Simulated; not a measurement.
## HgS: band gap against volume per atom

All results are calculated. Band levels at named k points (names of the unstrained cell) at fixed atoms, from the valence top (v1 top filled band, c1 lowest empty), gap the least over mesh, points and any path between them, spin-unpolarised plane waves, DDH-PBE0 mixes 1/eps_inf of exact exchange.

Cell of the first row (space group F-43m, No. 216):
```
cell vectors (Å)
   0.0000     2.8466     2.8466
   2.8466     0.0000     2.8466
   2.8466     2.8466     0.0000
atoms (fractions of the cell vectors)
Hg  0.00000  0.00000  0.00000
S   0.25000  0.25000  0.25000
```

Settings of every row: periodic directions 3; functional HSE06; spin orbit no; potentials PAW; wave cutoff 420 eV; k mesh 6x6x6; smearing width 0.02 eV.

Point:
```csv
name,a (fraction of the reciprocal vector),b (fraction of the reciprocal vector),c (fraction of the reciprocal vector)
Gamma,0,0,0
X,-0.5,-0.5,0
U,-0.375,-0.375,0.25
K,-0.375,0,0.375
L,0,0,0.5
W,-0.5,-0.25,0.25
```

Limits: no spin-orbit coupling, which shifts gaps with heavier elements (HgS); the cell comes from a prototype or a list of computed structures and needn't be the stable phase.

Limits of some rows: the SCF threshold is loose for a stress in some rows (row 1); small gap without spin-orbit coupling (row 2, 3, 4, 5, 6, 7, 8, 9, 10, 11); gap within the smearing (row 11).

```csv
row,volume per atom (Å³),band gap (eV),least direct gap (eV)
1,23.066,0.547,0.547
2,24.06,0.489,0.489
3,24.538,?,?
4,25.105,0.425,0.425
5,25.297,0.413,0.413
6,27.944,0.243,0.243
7,27.961,0.242,0.242
8,28.067,0.235,0.235
9,28.125,0.232,0.232
10,30.18,0.098,0.098
11,30.875,0.05,0.05
```

Question: what band gap should row 3 give?

Worked fit of band gap. Take t = volume per atom − 27, in Å³. The shown rows have t = -3.934, -2.94, -1.895, -1.703, 0.944, 0.961, 1.067, 1.125, 3.18, 3.875. Least squares give band gap = 0.3046 − 0.06384 × t − 0.000471 × t² eV; a straight line predicts inner rows, each left out in turn, worse (root mean square 0.002 against 0.0012 eV). The rows lie off it by -0.001, 0.001, 0.001, 0.001, -0.001, -0.001, -0.001, 0.000, 0.001, 0.000. The withheld row has t = -2.462, so the fit gives 0.3046 − 0.06384 × (-2.462) − 0.000471 × (-2.462)² = 0.459 eV.

The calculation gave 0.46 eV. The fit lies 0.001 eV (0.2 % of the column's range) below it, one unit of the last digit.

The other values of row 3: least direct gap 0.46 eV.

Timing: 11 timed runs behind this (HSE06 single point; inputs of 2 atoms) took 12 s to 1.8 min of wall time each (median 66 s), on 2 to 4 threads of various AMD EPYC, Arm Neoverse and Intel Xeon processors (where recorded). Launch command of the longest: `dft run input.yaml --threads 4 --pin off --max-ram 3686MiB --backend cpu --events-out ev --progress --plain --runs-dir out`. Some hosts were shared, and the program was a development build.
